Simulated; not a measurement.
**ScCu2 under pressure: fit and missing row**

ScCu2, I4/mmm, a = 3.308 Å, c = 8.371 Å. The structure is a Materials Project entry; whether it is the stable form wasn't checked. The program: PBE, PAW, 420 eV, Γ-centred 18×18×18 mesh on 3 atoms, Gaussian smearing 0.10 eV; no spin polarisation. Cell and atoms are relaxed at each pressure, and no other structure is tried, so the rows at high pressure may lie past a change of phase.

| V (Å³/atom) | P (GPa) |
| --- | --- |
| 11.644 | 50.02 |
| ? | 24.97 |
| 13.874 | 12.00 |
| 14.724 | 4.00 |
| 15.119 | 1.02 |
| 15.269 | -0.01 |
| 15.419 | -0.98 |

Problem. Take V0 = 15.269 Å³/atom, count pressures from its P0 = -0.01 GPa, fit the third-order Birch–Murnaghan form to the other rows, and predict the missing volume.

Solution. With the Eulerian strain f = ½[(V0/V)^(2/3) − 1] and y = (P − P0)/[3f(1 + 2f)^(5/2)], the form is the line y = B0 + 1.5 B0 (B0′ − 4) f. Rows (f, y): 0.09902, 107.2; 0.03298, 103.5; 0.01226, 102.6; 0.00330, 102.3; -0.00325, 101.1. Means f = 0.02886, y = 103.34; Σ(Δf)² = 0.006899, ΣΔfΔy = 0.3823; the slope is their ratio. y = 101.7 + 55.41 f GPa, so B0 = 101.7 GPa and B0′ = 4 + 2 × (55.41)/(3 × 101.7) = 4.36. P = 24.97 GPa is met at f = 0.05979 (y = 105.01), so V = V0 (1 + 2f)^(−3/2) = 12.889 Å³/atom. The run gave 12.892 Å³/atom, so the fit is 0.003 Å³/atom too low, a small miss on the scale of the series.

The mesh isn't the same in all rows (18×18×18, 20×20×20).

Time and hardware: 7 of the runs behind this (inputs of 3 atoms) needed 47 s to 2.4 min of wall time each (median 77 s), on one thread (processor not recorded). For example: PBE cell relaxation, 2.3 min. The program was a development build.
